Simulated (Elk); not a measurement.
**NbAl3: equation of state with BP86**

Crystal: NbAl3.

```xyz
4
Lattice="-1.9170 1.9170 4.2925 1.9170 -1.9170 4.2925 1.9170 1.9170 -4.2925" Properties=species:S:1:pos:R:3 pbc="T T T"
Nb    0.0000    0.0000    0.0000
Al    1.9170    0.0000    2.1462
Al    0.0000    1.9170    2.1462
Al    0.0000    0.0000    4.2925
```

The cell comes from a database or a generator and needn't be the stable form of this composition.

```yaml
Program: Elk 11.2.3 (patched build)
Task: equation of state
Functional: BP86
Potentials_or_basis: APW+lo converged
rgkmax: 10
k_mesh: 10 × 10 × 10
Occupations: fermi-dirac, width 0.05 eV
Spin: no spin polarisation
Local_orbitals_added_to_the_species_files: "[\"Al d\"]"
Muffin-tin_radii: Al 2.2, Nb 2.6 bohr
gmaxvr: 20
lmaxapw: 10
lmaxo: 8
nrmtscf: 1.5
nxlo: 2
lorbcnd: yes
nempty: 8
epspot: 1e-06
epsengy: 1e-05
maxscl: 120
tforce: yes
```

```yaml
Equilibrium_volume: 16.07 Å³/atom
Bulk_modulus_at_fixed_shape_and_positions: 123 GPa
Pressure_derivative_of_the_bulk_modulus: 4.1
```

Energy against volume, from the lowest point:
| volume (Å³/atom) | energy (meV/atom) |
| --- | --- |
| 14.828 | 42.32 |
| 15.143 | 22.71 |
| 15.459 | 9.52 |
| 15.774 | 2.13 |
| 16.089 | 0.00 |
| 16.405 | 2.61 |
| 16.720 | 9.51 |

Run time: 57 min on 4 threads of Arm Neoverse N1, with other jobs on the host.

Caveat: the cell was scaled at fixed shape and fractional positions, which overstates the stiffness of a crystal with free parameters, most of all of layers and chains.
